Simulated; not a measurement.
Crystal: YHSe.

```xyz
3
Lattice="3.8409 0.0000 0.0000 -1.9205 3.3263 0.0000 0.0000 0.0000 3.9155" Properties=species:S:1:pos:R:3 pbc="T T T"
Y     0.0000    0.0000    0.0000
Se    1.9205    1.1088    1.9578
H     0.0000    2.2176    0.0000
```

The cell comes from a database or a generator and needn't be the stable form of this composition.

Base run:

* Program: an electronic-structure code
* Functional: HSE06
* Potentials or basis: built-in PAW
* Cutoff: 420 eV (not typed: the program's choice for these potentials)
* k mesh: 5 × 5 × 4
* Occupations: fermi-dirac, width 0.05 eV
* Spin: no spin polarisation

Its results: band gap on the k mesh 2.30 eV, indirect (least direct gap 2.73 eV); pressure -0.9 GPa.

Task: The run is repeated on the same cell with these changes: functional from HSE06 to PBE0. What comes out?

Result: Band gap on the k mesh 2.94 eV, indirect (least direct gap 3.39 eV); pressure -0.8 GPa.

Caveats: the PAW data sets come from PBE, with cores solved anew for the run's functional, which leaves a small shift of forces and pressure; the thresholds are loose for stress.

Wall time of the runs with 3 atoms in the input: PBE0 band structure, 2.8 min; HSE06 band structure, 2.9 min. They ran on 2 threads of Arm Neoverse V1. Each time covers all that its run computed. The hosts were shared, and the program was a development build.
